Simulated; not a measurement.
**Sc2Al: how the energy converges with the cutoff**

Sc2Al, P1, a = 4.898 Å, b = 4.931 Å, c = 6.175 Å, α, β, γ = 89.6°, 91.2°, 120.6°. The program: PBE, PAW, cutoff varied, Γ-centred 8×8×6 mesh on 6 atoms, Gaussian smearing 0.10 eV; no spin polarisation. Single points at one geometry with displaced atoms, the cutoff alone changed; ΔE is the energy at zero smearing over the run at 600 eV. The runs up to 350 eV lie under the cutoff recommended for these PAW datasets.

| cutoff (eV) | ΔE (meV/atom) |
| --- | --- |
| 200 | 1669.98 |
| 250 | ? |
| 300 | 28.12 |
| 350 | 3.77 |
| 420 | 0.69 |

Question: Assume ΔE falls exponentially with the cutoff, fit y = ln ΔE against x, the cutoff in eV, to the other rows, and predict the missing value.

Answer: y = 7.421, 3.336, 1.327, -0.371. Means x = 317.5, y = 2.9282; Σ(Δx)² = 25675, ΣΔxΔy = -925.2; the slope is their ratio. y = 14.37 − 0.03604 x, a factor of ten per 64 eV. At 250 eV this gives ΔE = 212.72 meV/atom. The run gave 245.17, a ratio of 0.87. Between neighbouring rows the decay runs from a factor of ten per 53 eV to one per 95 eV, so one exponential is only a rough guide. The fast fall gives way to a slow tail, so a fit to low cutoffs promises convergence too early.

6 further runs of this set didn't finish or converge.

Cost: 6 runs of about 4.3 core-minutes in all, on Arm Neoverse V2 (shared hosts).